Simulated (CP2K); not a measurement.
Crystal: TiNi.

```xyz
4
Lattice="2.8837 0.0000 0.0000 0.0000 4.1062 0.0000 -0.6446 0.0000 4.6227" Properties=species:S:1:pos:R:3 pbc="T T T"
Ni   -0.0011    3.0796    0.8080
Ni    2.2402    1.0266    3.8146
Ti    1.5161    1.0266    1.3017
Ti    0.7230    3.0796    3.3209
```

* Program: CP2K 2026.2
* Task: single point
* Functional: PBEsol
* Potentials or basis: GTH_POTENTIALS Ni GTH-PBE-q18, Ti GTH-PBE-q12; TZVP-MOLOPT-SR-GTH basis
* Density cutoff: 8163 eV
* k mesh: 9 × 7 × 6
* Occupations: fermi-dirac, width 0.05 eV
* Spin: collinear spin, ferromagnetic start
* Starting moments: [1.0, 1.0, 1.0, 1.0] μB

On this cell: pressure -5.6 GPa; largest force 0.147 eV/Å; net moment 0.00 μB per cell.

The same run follows on a disturbed copy (atoms moved at random, drawn with an rms of 0.05 Å):

```
Ni Ti
1.0
     2.88370    0.00000    0.00000
     0.00000    4.10620    0.00000
    -0.64457    0.00000    4.62268
Ni Ti
2 2
Direct
  0.06086 0.76018 0.17368
  0.95831 0.24289 0.82993
  0.57629 0.24495 0.27602
  0.40386 0.74453 0.70962
```

Task: What changes?

Result: The energy moves by +7.4 meV/atom; pressure -5.1 GPa; largest force 0.588 eV/Å; net moment 0.00 μB per cell.

Forces on the atoms (eV/Å):
```
Ni  -0.356 -0.439 -0.162
Ni  -0.062  0.194 -0.218
Ti   0.261  0.184  0.091
Ti   0.153  0.027  0.253
```

Stress tensor (GPa, compression positive):
```
-3.58 -0.01 -1.19
-0.01 -6.69 -0.52
-1.19 -0.52 -5.11
```

The forces don't sum to zero, so they hold noise of the program's grid.

Caveats: the potentials were made for another functional, which shifts forces and pressure; the basis of atomic orbitals isn't converged, which shifts pressures, moduli and gaps.

Cost: of two timed runs behind this (PBEsol single point; inputs of 4 atoms), the shorter took 3.5 min of wall time and the longer 5.5 min, on 3 MPI ranks of Arm Neoverse V1. Launch command: `OMP_NUM_THREADS=1 mpirun -n 3 cp2k.psmp -i tini_scf.inp -o tini_scf.out`. The hosts were shared with other jobs, which can slow a run.
